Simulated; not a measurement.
# Zone-centre phonons of AlGaN2 at 5 GPa: input and output

Theory: DFT PBEsol, scalar-relativistic, plane waves, PAW.

Launched with:
```bash
dft run input.yaml --threads 1 --pin off --max-ram 3072MiB --backend cpu --events-out ev --progress --plain --runs-dir out
```

Input (bare energies are in eV):
```yaml
crystal:
  lattice:
    - [3.1217751601, 0.0, 0.0]
    - [-1.56088758, 2.7035365936, 0.0]
    - [0.0, 0.0, 5.0535949293]
  atoms:
    - { symbol: Al, position: [0.0, 0.0, 0.9996934025] }
    - { symbol: Ga, position: [0.6666666667, 0.3333333333, 0.4971481668] }
    - { symbol: "N", position: [0.6666666667, 0.3333333333, 0.1124274103] }
    - { symbol: "N", position: [0.0, 0.0, 0.6271310303] }
basis:
  ecutwfc: 420
kpoints:
  mp_grid: { grid: [12, 12, 6] }
hamiltonian:
  xc: pbesol
scf:
  occupations: { method: fixed }
output:
  eigenvalues: true
phonons:
  method: dfpt
  dielectric: true
  rigid_motions: translations
  eigenvectors: true
```

Results section of the output:
```
--- Phonons (Γ-DFPT): 8 representative perturbations + reference, on 242 of 864 k-points (Σ response iterations 25) ---
  k mesh reduced under 2 symmetry operations, with k and −k counted as one. Each operation leaves every solved perturbation unchanged. A smaller set is not considered because the run solves the response ...
  ASR residual: 5.202e-4 → 0.000e0 eV/Å²; symmetrization residual: 1.418e-4 eV/Å²
  ASR residual per site (eV/Å²): 5.20e-4 3.70e-5 7.94e-5 1.87e-4
  Γ frequencies (cm⁻¹): 0.00 0.00 0.00 179.79 179.79 425.80 583.83 583.83 608.15 661.13 661.13 719.75
  ε∞ (high-frequency dielectric tensor):
        5.035549     0.000000     0.000000
       -0.000000     5.035549     0.000000
        0.000000     0.000000     5.206444
  ε⁰ (static dielectric tensor: ions relaxed, cell fixed):
        8.829321    -0.000000     0.000000
       -0.000000     8.829321     0.000000
        0.000000     0.000000     9.942725
  ε⁰ − ε∞ (ionic part):
        3.793773    -0.000000     0.000000
       -0.000000     3.793773     0.000000
        0.000000     0.000000     4.736282
  softest optical mode at Γ: 179.79 cm⁻¹; the repairs (sum rule, projections) moved no ω² at Γ by more than (6.19 cm⁻¹)²
  Born effective charges Z* (e; rows j = field, columns β = displacement):
    site 0:
         2.50928    0.00000    0.00000
        -0.00000    2.50928    0.00000
         0.00000    0.00000    2.82831
    site 1:
         2.60315   -0.00000    0.00000
        -0.00000    2.60315    0.00000
         0.00000    0.00000    2.57435
    site 2:
        -2.46826   -0.00000   -0.00000
        -0.00000   -2.46826   -0.00000
        -0.00000   -0.00000   -2.72452
    site 3:
        -2.64418   -0.00000   -0.00000
         0.00000   -2.64418   -0.00000
        -0.00000   -0.00000   -2.67813
  Z* charge neutrality: 1.223e-3 e pre-enforcement
  solved inside a basis spanned on kpoints, on 12×12×6 k-points, its susceptibility summed on 16×16×10: ε∞ is read to err by 1.5e-2, Z* by 1.5e-2 e (field_mesh: kpoints solves on kpoints); Z* is corrected for ...
  optical modes at Γ without the LO–TO term, one row a degenerate level:
      ω (cm⁻¹) modes IR ((D/Å)²/amu)
        179.79      2             0.0285
        425.80      1             2.2494
        583.83      2            26.9592
        608.15      1            29.4850
        661.13      2            31.3655
        719.75      1             1.3384
  optical modes at Γ + LO–TO along q̂ = [1.0000, 0.0000, 0.0000]:
      ω (cm⁻¹) modes IR ((D/Å)²/amu)
        179.79      1             0.0143
        180.00      1             0.0043
        425.80      1             2.2494
        583.83      1            13.4796
        608.15      1            29.4850
        614.64      1             0.7068
        661.13      1            15.6827
        719.75      1             1.3384
        830.57      1            28.4655
  optical modes at Γ + LO–TO along q̂ = [0.0000, 1.0000, 0.0000]:
      ω (cm⁻¹) modes IR ((D/Å)²/amu)
        179.79      1             0.0143
        180.00      1             0.0043
        425.80      1             2.2494
        583.83      1            13.4796
        608.15      1            29.4850
        614.64      1             0.7068
        661.13      1            15.6827
        719.75      1             1.3384
        830.57      1            28.4655
  optical modes at Γ + LO–TO along q̂ = [0.0000, 0.0000, 1.0000]:
      ω (cm⁻¹) modes IR ((D/Å)²/amu)
        179.79      2             0.0285
        435.41      1             0.3212
        583.83      2            26.9592
        661.13      2            31.3655
        711.84      1             0.9006
        830.99      1            31.8510
```

The run took 2.7 min on 1 thread of Intel(R) Xeon(R) 6975P-C (Granite Rapids), with other jobs on the host, peak memory 1.5 GiB.

Other phases may be more stable at this pressure.